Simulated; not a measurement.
LaZn:

```
La Zn
1.0
     3.75000    0.00000    0.00000
     0.00000    3.75000    0.00000
     0.00000    0.00000    3.75000
La Zn
1 1
Direct
  0.50000 0.50000 0.50000
  0.00000 0.00000 0.00000
```

Base run:

- Program: an electronic-structure code
- Functional: r2SCAN
- Potentials or basis: built-in PAW
- Cutoff: 500 eV
- Density cutoff: 2000 eV
- k mesh: 7 × 7 × 7
- Occupations: fermi-dirac, width 0.05 eV
- Spin: no spin polarisation

Its results: band gap on the k mesh none (metal or under the smearing width); pressure 0.3 GPa.

Task: The run is repeated on the same cell with these changes: occupations from fermi-dirac, width 0.05 eV to methfessel-paxton, width 0.1 eV; hubbard terms from none to La f U = 4 eV; hubbard projectors from none to ortho-atomic (the default). What comes out?

Result: Band gap on the k mesh none (metal or under the smearing width); pressure 1.3 GPa.

Caveats: the magnetic or orbital state may not be the lowest; the PAW data sets come from PBE, with cores solved anew for the run's functional, which leaves a small shift of forces and pressure; U without spin polarisation on a metal has little footing (some runs); the U is typed as a test and isn't derived for this compound (some runs); the density of states is complete only up to the lowest level of the last band computed (some runs).

Not every run made on this cell is shown here.

Run times: of two timed runs behind this (inputs of 2 atoms), the shorter took 1.7 s of wall time and the longer 4.7 s, on 2 threads of AMD EPYC 9R45 (Zen 5) or Arm Neoverse V2. For example: r2SCAN band structure, 4.7 s. Launch command: `dft run input.yaml --threads 2 --pin off --max-ram 5632MiB --backend cpu --events-out ev --progress --plain --runs-dir out`. The hosts were shared with other jobs. The program was a development build.
